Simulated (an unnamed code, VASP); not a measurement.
# ZnSe (F-43m) in two plane-wave programs, part 2 of 2

Aim: how closely do two programs agree when they are given the same cell, functional and k mesh? The cell is taken from a series of runs on this material, whose earlier steps may have relaxed, scaled, displaced or heated it; both programs get it as it stands.

VASP 6.6.1 and the unnamed code.

So far. Step 3 (VASP: single point, r2SCAN, pair 1): The run ends at a pressure of -0.11 GPa.

### 5. The unnamed code: single point, r2SCAN, pair 2

Level of this step: the unnamed code beside VASP: Kohn-Sham DFT, plane waves, r2SCAN (unnamed code).

With cell and atoms fixed, the geometry can't cause a difference; cores, projectors, grids and the points listed under the comparison can. This pair takes another cell of the material, with 24 atoms against 2 for the pair before.

The cell is taken from a series of runs on this material, whose earlier steps may have relaxed, scaled, displaced or heated it; both programs get it as it stands.

Input file input.yaml:

```yaml
crystal:
  lattice:
    - [0.0, 5.664885, 5.664885]
    - [5.664885, 0.0, 5.664885]
    - [8.4973275, 8.4973275, 0.0]
  atoms:
    - { symbol: Zn, position: [0.0, 0.0, 0.0] }
    - { symbol: Se, position: [0.125, 0.125, 0.0833333333] }
    - { symbol: Zn, position: [0.0, 0.0, 0.3333333333] }
    - { symbol: Se, position: [0.125, 0.125, 0.4166666667] }
    - { symbol: Zn, position: [0.0, 0.0, 0.6666666667] }
    - { symbol: Se, position: [0.125, 0.125, 0.75] }
    - { symbol: Zn, position: [0.0, 0.5, 0.0] }
    - { symbol: Se, position: [0.125, 0.625, 0.0833333333] }
    - { symbol: Zn, position: [0.0, 0.5, 0.3333333333] }
    - { symbol: Se, position: [0.125, 0.625, 0.4166666667] }
    - { symbol: Zn, position: [0.0, 0.5, 0.6666666667] }
    - { symbol: Se, position: [0.125, 0.625, 0.75] }
    - { symbol: Zn, position: [0.5, 0.0, 0.0] }
    - { symbol: Se, position: [0.625, 0.125, 0.0833333333] }
    - { symbol: Zn, position: [0.5, 0.0, 0.3333333333] }
    - { symbol: Se, position: [0.625, 0.125, 0.4166666667] }
    - { symbol: Zn, position: [0.5, 0.0, 0.6666666667] }
    - { symbol: Se, position: [0.625, 0.125, 0.75] }
    - { symbol: Zn, position: [0.5, 0.5, 0.0] }
    - { symbol: Se, position: [0.625, 0.625, 0.0833333333] }
    - { symbol: Zn, position: [0.5, 0.5, 0.3333333333] }
    - { symbol: Se, position: [0.625, 0.625, 0.4166666667] }
    - { symbol: Zn, position: [0.5, 0.5, 0.6666666667] }
    - { symbol: Se, position: [0.625, 0.625, 0.75] }
basis:
  ecutwfc: 500
  xc_grid: 2
hamiltonian:
  xc: r2scan
  pseudopotentials: { kind: paw, paw: { folder: soft_1 } }
kpoints:
  mp_grid: { grid: [1, 1, 1], shift: [0.25, 0.25, 0.25] }
scf:
  occupations: { method: fermi_dirac, width: 0.01 }
  max_iter: 80
```

Command:

```sh
$ dft run input.yaml --threads 4 --pin off --max-ram 7536MiB --backend cpu --events-out ev --progress --plain --runs-dir out
```

Numbers of over 12 decimals in the logs are rounded to 6 here.

Log:

```text
[...]
Crystal: 24 atoms, lattice volume = 545.374 Å³
Basis set: ecut = 500 eV, 13817 PW (Γ), exchange–correlation on 120×120×180 points (8 copies of the dense FFT grid, shifted against one another)
Bands: 192, of which v1, the nominal top of the filled ones, is band 168 counted from 1 (167 counted from 0)
Symmetry: 24 space group operations
[...]
k-points: 1
[...]
SCF iter   1: F=—  HF=-105667.516725 eV  |F-HF|=—  |Δ(HF+E_count)|=         —  Δρ=7.24e-2  dr2=1.56e1  dr2_τ=7.81e-2  ethr=3.10e-3  ⟨swp⟩=6.0  Hψ=726  notcnv=0  defer=1
[...]
SCF iter   9: F=-105663.787544 eV  HF=-105663.787544 eV  |F-HF|=9.51e-8  |Δ(HF+E_count)|=   9.68e-6  Δρ=6.46e-6  dr2=2.19e-7  dr2_τ=3.67e-9  ethr=1.62e-10  ⟨swp⟩=2.0  Hψ=547  notcnv=0
SCF 1 converged in 9 iterations: F = -105663.787544 eV  dr2 = 2.19e-7
[...]
SCF converged after 9 iterations
Free energy (F): -105663.787544 eV
[...]
Internal energy: -105663.787544 eV  (E = F + TS)
E sigma→0 (E₀):  -105663.787544 eV
Fermi energy:    7.590177 eV
[...]
```

The job ended after 13 s (4 threads of Arm Neoverse N1, shared host; peak memory 1.2 GiB).

### 6. VASP: single point, r2SCAN, pair 2

The same cell, functional, mesh and smearing now go to VASP, with its own data sets.

Input file INCAR:

```
SYSTEM = ZnSe
PREC = Accurate
ENCUT = 440
EDIFF = 1E-06
NELM = 120
ISMEAR = -1
SIGMA = 0.01
LREAL = .FALSE.
ALGO = Normal
METAGGA = R2SCAN
LASPH = .TRUE.
NBANDS = 133
LORBIT = 11
LWAVE = .FALSE.
LCHARG = .FALSE.
ISIF = 2
ISYM = 2
GGA_COMPAT = .FALSE.
EFERMI = MIDGAP
LMIXTAU = .TRUE.
```

Input file POSCAR:

```
ZnSe
1.0
    0.0000000000      5.6648850000      5.6648850000
    5.6648850000      0.0000000000      5.6648850000
    8.4973275000      8.4973275000      0.0000000000
Zn Se
12 12
Direct
    1.0000000000      0.0000000000      0.0000000000
    1.0000000000      0.0000000000      0.3333333333
    1.0000000000      0.0000000000      0.6666666667
    1.0000000000      0.5000000000      0.0000000000
    1.0000000000      0.5000000000      0.3333333333
    1.0000000000      0.5000000000      0.6666666667
    0.5000000000      0.0000000000      0.0000000000
    0.5000000000      0.0000000000      0.3333333333
    0.5000000000      0.0000000000      0.6666666667
    0.5000000000      0.5000000000      0.0000000000
    0.5000000000      0.5000000000      0.3333333333
    0.5000000000      0.5000000000      0.6666666667
    0.1250000000      0.1250000000      0.0833333333
    0.1250000000      0.1250000000      0.4166666667
    0.1250000000      0.1250000000      0.7500000000
    0.1250000000      0.6250000000      0.0833333333
    0.1250000000      0.6250000000      0.4166666667
    0.1250000000      0.6250000000      0.7500000000
    0.6250000000      0.1250000000      0.0833333333
    0.6250000000      0.1250000000      0.4166666667
    0.6250000000      0.1250000000      0.7500000000
    0.6250000000      0.6250000000      0.0833333333
    0.6250000000      0.6250000000      0.4166666667
    0.6250000000      0.6250000000      0.7500000000
```

Input file KPOINTS:

```
Points of the shifted mesh
1
Reciprocal
 0.2500000000  0.2500000000  0.2500000000 1
```

The projector-augmented-wave data sets are Zn and Se (PBE family, release 64).

Command:

```sh
$ mpirun -np 4 vasp_std
```

Log:

```text
[banner, memory and clock lines left out]
running    4 mpi-ranks, on    1 nodes
[...]
|                                                                             |
|               ----> ADVICE to this user running VASP <----                  |
|                                                                             |
|     You have a (more or less) 'large supercell' and for larger cells it     |
|     might be more efficient to use real-space projection operators.         |
|     Therefore, try LREAL= Auto in the INCAR file.                           |
|     Mind: For very accurate calculation, you might also keep the            |
|     reciprocal projection scheme (i.e. LREAL=.FALSE.).                      |
|                                                                             |

 [... a notice as in an earlier step ...]

 LDA part: xc-table for (None), standard interpolation
|                                                                             |
|           W    W    AA    RRRRR   N    N  II  N    N   GGGG   !!!           |
[...]
|     The number of bands has been changed from the values supplied in        |
|     The orbitals not found in the WAVECAR file will be initialized with     |
|     random numbers, which is usually adequate. For correlated               |
|     calculations, however, you should redo the groundstate calculation.     |
|     I found NBANDS = 133. Now, NBANDS = 136.                                |
|                                                                             |

 POSCAR, INCAR and KPOINTS ok, starting setup
[...]
entering main loop
       N       E                     dE             d eps       ncg     rms          rms(c)
DAV:   1     0.155540306145E+04    0.15554E+04   -0.86628E+04   272   0.167E+03
DAV:   2    -0.187948467393E+02   -0.15742E+04   -0.15018E+04   272   0.419E+02
DAV:   3    -0.309195930692E+03   -0.29040E+03   -0.28154E+03   288   0.166E+02
DAV:   4    -0.329710801411E+03   -0.20515E+02   -0.20325E+02   320   0.439E+01
[...]
DAV:  27    -0.296462146281E+03   -0.36823E-05   -0.63522E-05   352   0.500E-02    0.756E-03
DAV:  28    -0.296462151263E+03   -0.49819E-05   -0.16304E-05   272   0.121E-02    0.345E-03
DAV:  29    -0.296462151954E+03   -0.69084E-06   -0.10478E-06   184   0.390E-03
   1 F= -.29646215E+03 E0= -.29646215E+03  d E =0.000000E+00
```

OUTCAR, selected parts (step 6):

```text
  Total        4.7981923      4.7981923     -1.9571584     -9.7005194      0.4267521      0.4267472
  in kB       14.0959282     14.0959282     -5.7496580    -28.4977796      1.2536945      1.2536802
  external PRESSURE =       7.4807328 kB  Pullay stress =       0.0000000 kB

 POSITION                                       TOTAL-FORCE (eV/Angst)
 -----------------------------------------------------------------------------------
      0.00000      0.00000      0.00000        -0.026636     -0.026636      0.132569
      2.83244      2.83244      0.00000        -0.026636     -0.026636      0.132569
      5.66489      5.66489      0.00000        -0.026636     -0.026636      0.132569
      2.83244      0.00000      2.83244        -0.026636     -0.026636      0.132569
      5.66488      2.83244      2.83244        -0.026636     -0.026636      0.132569
      8.49733      5.66489      2.83244        -0.026636     -0.026636      0.132569
      0.00000      2.83244      2.83244        -0.026636     -0.026636      0.132569
      2.83244      5.66488      2.83244        -0.026636     -0.026636      0.132569
      5.66489      8.49733      2.83244        -0.026636     -0.026636      0.132569
      2.83244      2.83244      5.66488        -0.026636     -0.026636      0.132569
      5.66488      5.66488      5.66488        -0.026636     -0.026636      0.132569
      8.49733      8.49733      5.66488        -0.026636     -0.026636      0.132569
      1.41622      1.41622      1.41622         0.026636      0.026636     -0.132569
      4.24866      4.24866      1.41622         0.026636      0.026636     -0.132569
[...]
-----------------------------------------------------------------------------------
    total drift:                               -0.005196     -0.005196     -0.021366

  FREE ENERGIE OF THE ION-ELECTRON SYSTEM (eV)
  ---------------------------------------------------
  free  energy   TOTEN  =      -296.4621519540 eV

  energy  without entropy=     -296.4621519540  energy(sigma->0) =     -296.46215195

[... 3 further parts left out ...]
[key lines of the parts left out:]
E-fermi :   2.6605
```

The run ends at a pressure of 0.75 GPa, with forces up to 0.14 eV/Å.

### 7. Differences

What differs besides the data sets and the points named for the pairs above, as far as they apply: the data sets hold 336 valence electrons in the unnamed code (on its PAW soft_1 files) and 216 in VASP. Total energies have different zeros and are not compared.

Compared:

| quantity | unnamed code | VASP | difference |
| --- | --- | --- | --- |
| gap on the k mesh (eV) | 2.896 | 2.904 | -0.008 |

A gap on the mesh is an upper bound, since the band edges may lie between its points.

### 8. VASP: single point, r2SCAN, pair 3

A single point takes one fixed geometry, so differences don't come from the geometry; what else differs is listed under the comparison. This pair takes another composition, Zn11Se12, with 23 atoms.

Input file INCAR:

```
SYSTEM = Zn11Se12
PREC = Accurate
ENCUT = 440
EDIFF = 1E-06
NELM = 120
ISMEAR = 0
SIGMA = 0.01
LREAL = .FALSE.
ALGO = Normal
METAGGA = R2SCAN
LASPH = .TRUE.
NBANDS = 126
LORBIT = 11
LWAVE = .FALSE.
LCHARG = .FALSE.
ISIF = 2
ISYM = 0
GGA_COMPAT = .FALSE.
LMIXTAU = .TRUE.
KPAR = 4
```

Input file POSCAR:

```
Zn11Se12
1.0
    0.0000000000      5.6648850000      5.6648850000
    5.6648850000      0.0000000000      5.6648850000
    8.4973275000      8.4973275000      0.0000000000
Zn Se
11 12
Direct
    0.0021999805      0.9996452438      0.9970708293
    0.9994150733      0.9969745778      0.3366503765
    0.9857551543      0.9835629191      0.6802994541
    0.0016270583      0.5065949493      0.9896298423
    0.9892684574      0.5027896164      0.3354408127
    0.9848118563      0.5090230169      0.6801471436
    0.5090265111      0.9993877076      0.9894591744
    0.5054680305      0.9864261528      0.3355395524
    0.5117883711      0.9821795233      0.6802467488
    0.5089283379      0.5064776613      0.9873362607
    0.5044384214      0.5018303201      0.3377866054
    0.1259877543      0.1235471928      0.0842253831
    0.1251061550      0.1224542622      0.4198209700
    0.1269434315      0.1242059406      0.7482894080
    0.1276511166      0.6217471868      0.0829107748
    0.1246291077      0.6204840481      0.4199769276
    0.1442605909      0.6169142707      0.7462132841
    0.6242786186      0.1251162276      0.0829314068
    0.6229431772      0.1220472134      0.4200591426
    0.6192033965      0.1424476058      0.7460151806
    0.6236167083      0.6213099821      0.0856372969
    0.6215613178      0.6188378809      0.4264894363
    0.6186596555      0.6160283103      0.7444462382
```

Input file KPOINTS:

```
Points of the shifted mesh
8
Reciprocal
 0.2500000000  0.2500000000  0.2500000000 1
 0.2500000000  0.2500000000  0.7500000000 1
 0.2500000000  0.7500000000  0.2500000000 1
 0.2500000000  0.7500000000  0.7500000000 1
 0.7500000000  0.2500000000  0.2500000000 1
 0.7500000000  0.2500000000  0.7500000000 1
 0.7500000000  0.7500000000  0.2500000000 1
 0.7500000000  0.7500000000  0.7500000000 1
```

Command:

```sh
$ mpirun -np 4 vasp_std
```

Log:

```text
[banner, memory and clock lines left out]
running    4 mpi-ranks, on    1 nodes
[...]
[... a notice as in an earlier step ...]

 [... a notice as in an earlier step ...]

 LDA part: xc-table for (None), standard interpolation
 POSCAR, INCAR and KPOINTS ok, starting setup
[...]
entering main loop
       N       E                     dE             d eps       ncg     rms          rms(c)
DAV:   1     0.146311208386E+04    0.14631E+04   -0.82151E+04  2016   0.166E+03
DAV:   2    -0.264761852727E+02   -0.14896E+04   -0.14260E+04  2016   0.413E+02
DAV:   3    -0.300357970870E+03   -0.27388E+03   -0.26625E+03  2224   0.165E+02
DAV:   4    -0.318022601006E+03   -0.17665E+02   -0.17505E+02  2352   0.416E+01
[...]
DAV:  18    -0.286255458707E+03   -0.41473E-04   -0.33332E-05  2332   0.525E-02    0.544E-03
DAV:  19    -0.286255457092E+03    0.16148E-05   -0.20983E-05  2400   0.258E-02    0.674E-03
DAV:  20    -0.286255456489E+03    0.60306E-06   -0.69935E-06  1812   0.121E-02
   1 F= -.28625546E+03 E0= -.28625405E+03  d E =-.281951E-02
```

From OUTCAR (step 8):

```text
  Total       -6.2841691     -6.2857507     -4.7190075      0.6687711      0.2463717      0.2650259
  in kB      -18.4613686    -18.4660151    -13.8633024      1.9646878      0.7237804      0.7785819
  external PRESSURE =     -16.9302287 kB  Pullay stress =       0.0000000 kB

 POSITION                                       TOTAL-FORCE (eV/Angst)
 -----------------------------------------------------------------------------------
     14.13531      8.48490      5.67534         0.079900      0.075530     -0.004517
      8.50837      8.52220     11.30932         0.022541      0.011638      0.028337
     11.35250     11.36492     11.15596        -0.061034     -0.049824      0.501657
     11.27901      8.41843      2.87902         0.083868      0.260109     -0.149384
      5.69860      8.45444      8.45234        -0.051254      0.195431      0.099060
      8.66299     11.35828      8.46240        -0.277761     -0.029524      0.095189
     14.06918     11.29134      8.54499         0.269807      0.093741     -0.152065
      8.43918      5.71461      8.45141         0.183422     -0.052772      0.112772
     11.34421      8.67950      8.46316        -0.030245     -0.277790      0.084804
     11.25886     11.27274      5.75216         0.136048      0.133468     -0.265795
      5.71309      5.72787      5.70040        -0.020796     -0.005850     -0.223589
      1.41557      1.42940      1.41359        -0.043835     -0.046597      0.058089
      4.26105      4.27607      1.40240         0.050827      0.049481     -0.100803
      7.06207      7.07758      1.42273        -0.042397     -0.048593     -0.072183
[...]
-----------------------------------------------------------------------------------
    total drift:                               -0.028315      0.002362     -0.024903

  FREE ENERGIE OF THE ION-ELECTRON SYSTEM (eV)
  ---------------------------------------------------
  free  energy   TOTEN  =      -286.2554564893 eV

  energy  without entropy=     -286.2526369768  energy(sigma->0) =     -286.25404673

[... 1 part as in an earlier step ...]

[... 2 further parts left out ...]
[key lines of the parts left out:]
E-fermi :   0.7451
```

The run ends at a pressure of -1.69 GPa, with forces up to 0.51 eV/Å.

### 9. The unnamed code: single point, r2SCAN, pair 3

The same cell, functional and mesh now go to the unnamed code.

The cell is taken from a series of runs on this material, whose earlier steps may have relaxed, scaled, displaced or heated it; both programs get it as it stands.

input.yaml, the sections that differ from step 5:

```yaml
crystal:
  checkpoint: "../qm2.relax.run"
  host: checkpoint
kpoints:
  mp_grid: { grid: [2, 2, 2], shift: [0.5, 0.5, 0.5] }
scf:
  occupations: { method: fixed }
  max_iter: 80
output:
  forces: true
  eigenvalues: true
  charged_corrections: { defect_position: [0.5, 0.5, 0.666667] }
checkpoint:
  read: "../qm2.relax.run"
  write: "../qm2.point_neutral.run"
  compress: false
  write_wavefunctions: false
  write_every: 100000
# basis, hamiltonian: as in step 5
```

Command:

```sh
$ dft run input.yaml --threads 4 --pin off --max-ram 7536MiB --backend cpu --events-out ev --progress --plain --runs-dir out
```

Log:

```text
checkpoint.read: the saved state was converged at a total charge of -2 e, and this run's is 0 e: a saved density that it takes is scaled to its electron count
crystal.checkpoint: the structure is that of <dir>, a `relax` run, at its step 6: its result, under r2scan at a charge of -2 e; 23 atoms read, 0 with a starting moment; this deck's charge is 0 e; crystal.structure_sha256 for this input is
[...]
Crystal: 23 atoms, lattice volume = 545.374 Å³
[...]
atom  21  Zn    -0.02752469    -0.02897947    -0.31794708
  atom  22  Se    -0.03289865    -0.03061716     0.05145606
  atom  23  Se    -0.00139533    -0.00543863     0.10558351
  max |Σ_I F_I| component: 6.30e-5 eV/Å
--- Band table (eV) ---
  k-point 0: bands = [... 158 lower, 4.9483, 5.0933, 5.2876, 5.6937, 5.7044, 8.6905, 9.5113, 9.5317, ... 29 higher]
  k-point 1: bands = [... 158 lower, 5.0611, 5.0913, 5.2795, 5.3339, 5.7096, 9.1275, 9.4109, 9.5932, ... 29 higher]
  k-point 2: bands = [... 158 lower, 4.9324, 5.0283, 5.1782, 5.3314, 5.4276, 9.6201, 9.7365, 10.0750, ... 29 higher]
  k-point 3: bands = [... 158 lower, 4.9326, 5.0284, 5.1789, 5.3307, 5.4282, 9.6197, 9.7358, 10.0768, ... 29 higher]
```

The job ended after 54 s (4 threads of Arm Neoverse V1, shared host; peak memory 2.8 GiB).

### 10. Side by side

What differs besides the data sets and the points named for the pairs above, as far as they apply: the data sets hold 324 valence electrons in the unnamed code (on its PAW soft_1 files) and 204 in VASP. Total energies have different zeros and are not compared.

Forces on 9 of the 23 atoms, those with the largest forces and the largest differences (eV/Å; atoms numbered as in POSCAR):

| atom | unnamed code x, y, z | VASP x, y, z |
| --- | --- | --- |
| Zn3 | -0.048, -0.044, 0.332 | -0.061, -0.050, 0.502 |
| Zn4 | 0.063, 0.230, -0.171 | 0.084, 0.260, -0.149 |
| Zn6 | -0.302, -0.022, 0.019 | -0.278, -0.030, 0.095 |
| Zn7 | 0.231, 0.066, -0.170 | 0.270, 0.094, -0.152 |
| Zn9 | -0.024, -0.302, 0.017 | -0.030, -0.278, 0.085 |
| Zn10 | 0.156, 0.159, -0.339 | 0.136, 0.133, -0.266 |
| Zn11 | -0.028, -0.029, -0.318 | -0.021, -0.006, -0.224 |
| Se22 | -0.033, -0.031, 0.051 | -0.010, -0.009, -0.042 |
| Se23 | -0.001, -0.005, 0.106 | -0.038, -0.044, 0.006 |

The forces differ by 44 meV/Å r.m.s., which is 36.5 % of the r.m.s. force of 0.121 eV/Å (both taken over all components).

### 11. What the set-up changes

Further runs change the set-up of one program: the unnamed code's method, potentials or start, or VASP's data sets, cutoff or form of LDA. The table gives that difference for each run.

| run | r.m.s. force difference (meV/Å) |
| --- | --- |
| as above | 44 |
| VASP with the data sets Zn_sv_GW and Se and a cutoff of 580 eV | 48 |

### 12. What came out

* difference in gap on the k mesh (single point, r2SCAN, pair 1): -0.0088 eV
* r.m.s. force difference (single point, r2SCAN, pair 1): 7.4 meV/Å
* difference in gap on the k mesh (single point, r2SCAN, pair 2): -0.0083 eV
* r.m.s. force difference (single point, r2SCAN, pair 3): 44 meV/Å

In words: The r.m.s. force difference is 44 meV/Å (single point, r2SCAN, pair 3), beyond the 12 meV/Å picked in this series as the mark of a large difference. The data sets hold unlike numbers of valence electrons (28 in the unnamed code and 18 in VASP, 336 in the unnamed code and 216 in VASP and 324 in the unnamed code and 204 in VASP), so part of the differences may come from the potentials. For single point, r2SCAN, pair 3, no further run moves any of the tabulated differences by more than a quarter of its size. Such differences can come from data sets, numerical settings and the points named under the comparisons, not from the functional's error against experiment.

[Lines on the potential files, build, host, timing and source positions are cut from VASP's logs without a mark.]

[Logs are printed without paths, hosts, clocks, repeated set-up lines and the standing remarks that a program may print on its own settings, such as how far it seeks lower states.]

[Hosts, paths, dates, database ids (printed as entryN), source tags and the programs' standing remarks are cut or masked in the printed files.]

[VASP runs that did not converge can be left out without a line of their own.]
